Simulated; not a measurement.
# NiI2 (R-3m): notebook

Runs on NiI2. Level: PBE. Tasks: single point.

Program: an electronic-structure code. These are calculated values, not measurements. Logs are shortened: lines on timing, memory, paths and dates and some standing lists are left out, and cuts for length are marked.

## Step 1: The crystal as given

The structure is trigonal, space group R-3m (No. 166). The conventional cell has a = 3.892 Å, b = 3.892 Å, c = 19.634 Å, α = 90.00°, β = 90.00°, γ = 120.00°. I (site symmetry 3m) is surrounded by 3 Ni at 2.78 Å. Ni (site symmetry -3m) has 6 I at 2.78 Å as nearest neighbours.

## Step 2: Single point, PBE, collinear spin, ferromagnetic start

input.yaml reads:

```yaml
crystal:
  lattice:
    - [1.946, 1.1235236238, 6.5446666667]
    - [-1.946, 1.1235236238, 6.5446666667]
    - [0.0, -2.2470472477, 6.5446666667]
  atoms:
    - { symbol: I, position: [0.75, 0.75, 0.75] }
    - { symbol: I, position: [0.25, 0.25, 0.25] }
    - { symbol: Ni, position: [0.0, 0.0, 0.0], spin: 1.0 }
hamiltonian:
  xc: pbe
  pseudopotentials: { kind: paw }
magnetization:
  spin_polarized: true
kpoints:
  mp_grid: { grid: [8, 8, 8] }
scf:
  occupations: { method: gaussian, width: 0.018 }
output:
  forces: true
  stress: true
  eigenvalues: true
```

Potentials or basis: built-in PAW.

The run is started by

```bash
> dft run input.yaml --threads 2 --pin off --max-ram 5632MiB --backend cpu --events-out ev --progress --plain --runs-dir out
```

Log:

```text
Warning: RAYON_NUM_THREADS=2 ignored (pool sized by the plan → 2); use --threads N
basis.fft_grid_basis auto: the FFT boxes are laid along the combinations [[1, 0, -1], [0, 1, -1], [0, 0, 1]] of the cell's own vectors, 3.892, 3.892 and 6.920 Å long. The dense box has 27×27×48 points. Along the cell's own vectors, as sized, it would have 48×48×48, 3.16 times as many. Of the 12 symmetry operations that the crystal satisfies within crystal.symmetry.tolerance (time reversal apart; of a slab, those that keep its plane) the dense box along the cell's own vectors carries 12, and the one as laid loses 8 of those. basis.fft_grid_basis: typed keeps the cell's own vectors: state it where this run's energies or levels are differenced outside the engine with another run's, or held beside a run that keeps those vectors.
Engine: dft, x86_64-unknown-linux-gnu
Pseudopotentials: kind: paw
Pseudopotential: I, paw, valence charge 17, recommended cutoff 420 eV (normal), I.paw
Pseudopotential: Ni, paw, valence charge 18, recommended cutoff 420 eV (normal), Ni.paw
Functional definition: PBE
  parameter kappa = 0.804
  parameter beta = 0.06672455060314922
  exchange = pbe_x(kappa = kappa, mu = beta*pi^2/3)
  correlation = pbe_c(beta = beta)
Crystal: 3 atoms, lattice volume = 85.855 Å³
Basis set: ecut = 420 eV, 1713 PW (Γ), FFT grids on a1−a3, a2−a3, a3, exchange–correlation on 54×54×96 points (8 copies of the dense FFT grid, shifted against one another)
Bands: 32, of which v1, the nominal top of the filled ones, is band 26 counted from 1 (25 counted from 0)
Symmetry: 12 space group operations
Space group: R-3m (ITA 166), of the structure as read, at distance tolerance 4.4e-5 Å
Magnetic group: BNS 166.97 (UNI 1327), of the structure as read, at distance tolerance 4.4e-5 Å
k-points: 65 of 512
Non-local potential: I, projectors of the file, l = 0: 2, l = 1: 2, l = 2: 2, l = 3: 2
Non-local potential: Ni, projectors of the file, l = 0: 3, l = 1: 2, l = 2: 3, l = 3: 1
PAW form: soft (Blöchl's): semilocal exchange-correlation on the pseudo side does not see the compensation charge
PAW one-centre angular grid: I, 590 points (default); XC on 64 Gauss nodes
PAW one-centre angular grid: Ni, 590 points (default); XC on 64 Gauss nodes
Initial density: superposition of atomic densities (chi_scale 0.1, normalization cell, long waves kept (reshape's long-wave potential 0.11 eV rms))
Starting moments: Σ|m| = 1 μB on 1 of 3 sites
Initial wavefunctions: pseudopotential atomic-orbital guess
Functional: x = pbe(κ = 0.804, μ = 0.2195149727645171), c = pbe(β = 0.06672455060314922)
SCF iter   1: F=—  HF=-20864.929861 eV  |F-HF|=—  |Δ(HF+E_count)|=         —  Δρ=1.13e-1 (↑4.06e-2 ↓1.13e-1)  dr2=2.45e1  dr2_m=1.11e0  M=0.380 μB ∫|m|=0.380 μB  β_m=0.30  ethr=3.10e-3  ⟨swp⟩=7.6  Hψ=18283  notcnv=0
Mixer restart at iter 1: flushing history
preconditioner: auto → Kerker (q_TF=auto, 2.510 Å⁻¹)  [metal: Δε(μ)=0.003 eV  Ē_g=8.784 eV  σ=0.018 eV  W_gap=0.09  n_scr=28 (ndim 8)  ℏωp=19.6 eV  f_vac=0.045  D(μ)=3.11/eV (n_scr^D=28)]
spin=Collinear: Kerker preconditioning applied to the charge; magnetization (m = ρ↑ − ρ↓) channel mixes plain (no charge-response kernel on spin).
SCF iter   2: F=—  HF=-20866.073849 eV  |F-HF|=—  |Δ(HF+E_count)|=    1.14e0  Δρ=2.58e-2 (↑1.73e-2 ↓2.58e-2)  dr2=3.65e0  dr2_m=9.63e-2  M=1.218 μB ∫|m|=1.220 μB  β_m=0.32  ethr=3.10e-3  ⟨swp⟩=4.0  Hψ=10118  notcnv=0  defer=196
SCF iter   3: F=—  HF=-20865.926910 eV  |F-HF|=—  |Δ(HF+E_count)|=   1.47e-1  Δρ=1.89e-2 (↑1.59e-2 ↓1.89e-2)  dr2=2.93e0  dr2_m=3.54e-2  M=1.230 μB ∫|m|=1.238 μB  β_m=0.48  ethr=3.10e-3  ⟨swp⟩=2.3  Hψ=5836  notcnv=0  defer=200
SCF iter   4: F=—  HF=-20865.462104 eV  |F-HF|=—  |Δ(HF+E_count)|=   4.65e-1  Δρ=3.61e-2 (↑7.53e-3 ↓3.61e-2)  dr2=6.58e-1  dr2_m=3.10e-1  M=1.907 μB ∫|m|=1.939 μB  β_m=0.35  ethr=3.10e-3  ⟨swp⟩=3.3  Hψ=6831  notcnv=0  defer=215
SCF iter   5: F=—  HF=-20865.688638 eV  |F-HF|=—  |Δ(HF+E_count)|=   2.27e-1  Δρ=1.51e-2 (↑7.68e-3 ↓1.51e-2)  dr2=1.10e-1  dr2_m=9.45e-2  M=1.925 μB ∫|m|=1.966 μB  β_m=0.67  ethr=1.27e-3  ⟨swp⟩=2.4  Hψ=6573  notcnv=0  defer=212
SCF iter   6: F=—  HF=-20865.752504 eV  |F-HF|=—  |Δ(HF+E_count)|=         —  Δρ=6.86e-3 (↑2.26e-3 ↓6.86e-3)  dr2=2.13e-2  dr2_m=1.23e-2  M=1.997 μB ∫|m|=2.066 μB  β_m=0.67  ethr=2.11e-4  ⟨swp⟩=3.2  Hψ=7924  notcnv=0  defer=212
Mixer restart at iter 6: flushing history
SCF iter   7: F=—  HF=-20865.759739 eV  |F-HF|=—  |Δ(HF+E_count)|=   7.24e-3  Δρ=1.96e-3 (↑1.96e-3 ↓1.71e-3)  dr2=2.90e-3  dr2_m=2.31e-3  M=1.991 μB ∫|m|=2.059 μB  β_m=0.80  ethr=4.09e-5  ⟨swp⟩=2.5  Hψ=8822  notcnv=0  defer=213
SCF iter   8: F=—  HF=-20865.764722 eV  |F-HF|=—  |Δ(HF+E_count)|=   4.98e-3  Δρ=5.29e-3 (↑1.88e-3 ↓5.29e-3)  dr2=3.34e-2  dr2_m=2.55e-3  M=1.977 μB ∫|m|=2.044 μB  β_m=0.58  ethr=5.57e-6  ⟨swp⟩=2.4  Hψ=8203  notcnv=0  defer=213  recentre
SCF iter   9: F=—  HF=-20865.760229 eV  |F-HF|=—  |Δ(HF+E_count)|=   4.49e-3  Δρ=5.38e-4 (↑5.38e-4 ↓4.02e-4)  dr2=2.04e-3  dr2_m=5.79e-5  M=1.979 μB ∫|m|=2.046 μB  β_m=0.82  ethr=5.57e-6  ⟨swp⟩=2.8  Hψ=8386  notcnv=0  defer=213
SCF iter  10: F=—  HF=-20865.760186 eV  |F-HF|=—  |Δ(HF+E_count)|=   4.28e-5  Δρ=4.70e-4 (↑1.52e-4 ↓4.70e-4)  dr2=4.63e-4  dr2_m=3.09e-5  M=1.981 μB ∫|m|=2.048 μB  β_m=0.91  ethr=3.92e-6  ⟨swp⟩=2.0  Hψ=6247  notcnv=0  defer=213
SCF iter  11: F=—  HF=-20865.760253 eV  |F-HF|=—  |Δ(HF+E_count)|=   6.62e-5  Δρ=2.56e-4 (↑8.78e-5 ↓2.56e-4)  dr2=1.71e-4  dr2_m=8.95e-6  M=1.981 μB ∫|m|=2.047 μB  β_m=0.96  ethr=8.91e-7  ⟨swp⟩=2.0  Hψ=5563  notcnv=0  defer=213
SCF iter  12: F=—  HF=-20865.760289 eV  |F-HF|=—  |Δ(HF+E_count)|=   3.59e-5  Δρ=6.20e-5 (↑1.92e-5 ↓6.20e-5)  dr2=7.91e-6  dr2_m=5.52e-7  M=1.981 μB ∫|m|=2.047 μB  β_m=0.90  ethr=3.29e-7  ⟨swp⟩=2.0  Hψ=5523  notcnv=0  defer=213
SCF iter  13: F=—  HF=-20865.760290 eV  |F-HF|=—  |Δ(HF+E_count)|=   1.01e-6  Δρ=7.76e-6 (↑5.61e-6 ↓7.76e-6)  dr2=1.87e-7  dr2_m=6.36e-9  M=1.981 μB ∫|m|=2.047 μB  β_m=0.95  ethr=1.52e-8  ⟨swp⟩=2.0  Hψ=5448  notcnv=0  defer=213
SCF iter  14: F=-20865.760290 eV  HF=-20865.760290 eV  |F-HF|=1.88e-8  |Δ(HF+E_count)|=   1.68e-7  Δρ=3.51e-6 (↑2.26e-6 ↓3.51e-6)  dr2=2.59e-8  dr2_m=3.69e-9  M=1.981 μB ∫|m|=2.047 μB  ethr=1.92e-10  ⟨swp⟩=11.3  Hψ=20611  notcnv=0
SCF 1 converged in 14 iterations: F = -20865.760290 eV  dr2 = 2.59e-8
SCF converged after 14 iterations
Magnetization: 1.9813 μB (26.9907 up, 25.0093 down)
Absolute magnetization: 2.0483 μB (∫|ρ↑−ρ↓|, with the PAW one-centre terms)
Spin contamination: 0.0047 ħ² per cell (⟨S²⟩ above its minimum at these occupations)
Per-site moments (μB) at R_I (Å): [(0.22723226152373827, 1.1465914209511607), (0.22723226152373838, 1.1465914209511603), (1.28426107475942, 1.1465914209511603)]
Free energy (F): -20865.760290 eV
Harris-Foulkes:  -20865.760290 eV  (|F-HF|=1.88e-8)
Internal energy: -20865.760211 eV  (E = F + TS)
E sigma→0 (E₀):  -20865.760250 eV
Entropy (-TS):   -0.000079 eV (-0.026 meV/atom)
Fermi energy:    8.514243 eV
--- Per-component energies (eV) ---
  E_band       = -1145.263237
  E_kinetic    = 656.348902
  E_local      = -9016.377485  (includes V_loc(G=0)·N_el)
  E_nonlocal   = 462.286786
  E_hartree    = 4241.669804
  E_xc         = -337.970690
  E_vxc        = -362.585284  (∫ρ·V_xc dr)
  E_paw        = -11268.043954  (= ΣΔE_a)
  E_vpaw       = -1368.283649  (= ΣTr[D̂ρ^β])
  E_aug_tail   = 0.000494  (compensation charges beyond the density's cutoff)
  E_ewald      = -5603.674067
  E_smearing   = -0.000079  (= −TS)
  E_closure    = 0.000000  (closes the sum)
  Σ components = -20865.760290   (vs F -20865.760290, Δ=0.00e0)
--- Forces (eV/Å), atoms counted from 1 ---
  atom   1  I      0.00000000     0.00000000    -0.80552223
  atom   2  I      0.00000000    -0.00000000     0.80552223
  atom   3  Ni    -0.00000000     0.00000000    -0.00000000
  max |Σ_I F_I| component: 1.11e-16 eV/Å
--- Stress (GPa, compression-positive) ---
        0.676297       0.000000       0.000000
        0.000000       0.676297       0.000000
        0.000000       0.000000      -1.868036
  P = ⅓ Tr σ = -0.1718 GPa (-1.718 kbar)
--- Band table (eV; the first three rows and the last of 130) ---
  k-point 0 ↑: bands = ["-95.5684", "-56.0409", "-55.9177", "-55.9177", "-36.4936", "-36.4936", "-36.4935", "-36.4935", "-36.4867", "-36.4867", "-36.4861", "-36.4854", "-36.4854", "-36.4853", "-5.2268", "-4.2434", "3.0915", "4.9965", "4.9965", "6.3218", "6.3218", "6.4737", "7.6331", "7.8149", "7.8149", "8.3622", "8.3622", "11.9496", "12.9840", "14.8668", "14.8668", "16.6372"]
  k-point 1 ↑: bands = ["-95.5684", "-56.0409", "-55.9177", "-55.9177", "-36.4935", "-36.4935", "-36.4932", "-36.4931", "-36.4867", "-36.4867", "-36.4859", "-36.4856", "-36.4855", "-36.4852", "-5.1069", "-4.1852", "3.2670", "4.8992", "4.9967", "6.1193", "6.2857", "6.4212", "7.1482", "7.3683", "7.6875", "8.0122", "8.2246", "12.6052", "13.6082", "14.4438", "15.2728", "16.1425"]
  k-point 2 ↑: bands = ["-95.5684", "-56.0408", "-55.9179", "-55.9177", "-36.4935", "-36.4935", "-36.4924", "-36.4924", "-36.4868", "-36.4866", "-36.4860", "-36.4857", "-36.4853", "-36.4848", "-4.7809", "-4.0475", "3.7298", "4.6419", "4.9845", "5.0455", "6.2345", "6.2693", "6.3874", "6.8378", "7.3147", "7.8517", "8.0199", "12.4733", "13.9552", "15.1418", "15.5694", "16.0028"]
  k-point 64 ↓: bands = ["-93.9694", "-54.4290", "-54.3846", "-54.3846", "-36.4455", "-36.4455", "-36.4454", "-36.4454", "-36.4400", "-36.4400", "-36.4398", "-36.4398", "-36.4382", "-36.4382", "-4.7157", "-4.3972", "4.5362", "5.7317", "6.3198", "6.3198", "7.2073", "7.2073", "7.2778", "7.8542", "7.8542", "9.5167", "9.5167", "13.4048", "13.6010", "15.2995", "15.2995", "16.4043"]
```

Run time: 30 s. Hardware: 2 threads of Intel Xeon at 2.50GHz (Skylake/Cascade Lake), shared host; peak memory 0.58 GiB.

Results:

| Item | Value |
| --- | --- |
| Free energy | -20865.7603 eV |
| Pressure | -0.2 GPa |
| Largest force | 0.806 eV/Å |
| Band gap on the k mesh | none (metal or under the smearing width) |
| Net moment | 1.98 μB per cell |
| Absolute moment | 2.05 μB per cell |
| Site moments | I +0.23; Ni +1.28 μB |

Forces in eV/Å, atoms in the order of the input:
```
I    0.000  0.000 -0.806
I    0.000  0.000  0.806
Ni   0.000  0.000  0.000
```

Stress tensor (GPa, compression positive):
```
 0.68  0.00  0.00
 0.00  0.68  0.00
 0.00  0.00 -1.87
```

Levels at points of the mesh, in eV from the Fermi level:
Spin up:
```
              k point  band 25  band 26  band 27  band 28  band 29  band 30
   (0.00, 0.00, 0.00)    -0.70    -0.15    -0.15     3.44     4.47     6.35
  (0.00, 0.00, -0.50)    -1.85    -1.14    -0.65     3.20     4.57     6.51
 (0.00, -0.50, -0.50)    -1.88    -0.24    -0.23     2.05     4.40     5.10
(-0.50, -0.50, -0.50)    -0.91     0.03     0.03     4.79     4.85     6.66
```
Spin down:
```csv
k point,band 21,band 22,band 23,band 24,band 25,band 26,band 27,band 28,band 29,band 30
"(0.00, 0.00, 0.00)",-1.32,-1.32,-0.64,-0.45,-0.45,0.86,0.86,3.63,4.58,6.49
"(0.00, 0.00, -0.50)",-2.44,-1.84,-1.42,-1.12,-1.11,0.39,0.54,3.49,4.73,6.68
"(0.00, -0.50, -0.50)",-2.26,-2.13,-1.45,-1.12,-1.12,0.85,0.96,2.29,4.52,5.32
"(-0.50, -0.50, -0.50)",-1.31,-1.31,-1.24,-0.66,-0.66,1.00,1.00,4.89,5.09,6.79
```

Caveat: semilocal functionals often make such compounds metallic where correlation or magnetic order opens a gap, which also shifts bond lengths. The run has no spin-orbit coupling, so splittings on I are missing.

## Step 3: Single point, PBE, collinear spin, ferromagnetic start

input.yaml: that of step 2 with these lines changed.

```diff
@@ -17,3 +17,3 @@
 scf:
-  occupations: { method: gaussian, width: 0.018 }
+  occupations: { method: gaussian, width: 0.019 }
 output:
```

Potentials or basis: built-in PAW.

The run is started by

```bash
> dft run input.yaml --threads 2 --pin off --max-ram 5632MiB --backend cpu --events-out ev --progress --plain --runs-dir out
```

It took 29 s on 2 threads of Intel Xeon at 2.50GHz (Skylake/Cascade Lake), shared host; peak memory 0.58 GiB.

It converged, with:

| Property | Result |
| --- | --- |
| Free energy | -20865.7603 eV |
| Pressure | -0.2 GPa |
| Largest force | 0.806 eV/Å |
| Band gap on the k mesh | none (metal or under the smearing width) |
| Net moment | 1.98 μB per cell |
| Absolute moment | 2.05 μB per cell |
| Site moments | I +0.23; Ni +1.28 μB |

Forces on the atoms (eV/Å):
```
I    0.000  0.000 -0.806
I    0.000  0.000  0.806
Ni   0.000  0.000  0.000
```

Stress tensor (GPa, compression positive):
```
 0.68  0.00  0.00
 0.00  0.68  0.00
 0.00  0.00 -1.87
```

Levels at points of the mesh, in eV from the Fermi level:
Spin up:
| k point | band 25 | band 26 | band 27 | band 28 | band 29 | band 30 |
| --- | --- | --- | --- | --- | --- | --- |
| (0.00, 0.00, 0.00) | -0.70 | -0.15 | -0.15 | 3.44 | 4.47 | 6.35 |
| (0.00, 0.00, -0.50) | -1.85 | -1.14 | -0.65 | 3.20 | 4.57 | 6.51 |
| (0.00, -0.50, -0.50) | -1.88 | -0.24 | -0.23 | 2.05 | 4.40 | 5.10 |
| (-0.50, -0.50, -0.50) | -0.91 | 0.03 | 0.03 | 4.79 | 4.85 | 6.66 |
Spin down:
```csv
k point,band 21,band 22,band 23,band 24,band 25,band 26,band 27,band 28,band 29,band 30
"(0.00, 0.00, 0.00)",-1.32,-1.32,-0.64,-0.45,-0.45,0.86,0.86,3.63,4.58,6.49
"(0.00, 0.00, -0.50)",-2.44,-1.84,-1.42,-1.12,-1.12,0.39,0.54,3.49,4.73,6.68
"(0.00, -0.50, -0.50)",-2.26,-2.13,-1.45,-1.12,-1.12,0.85,0.96,2.29,4.52,5.32
"(-0.50, -0.50, -0.50)",-1.31,-1.31,-1.24,-0.66,-0.66,1.00,1.00,4.89,5.09,6.79
```

Caveat: semilocal functionals often make such compounds metallic where correlation or magnetic order opens a gap, which also shifts bond lengths.
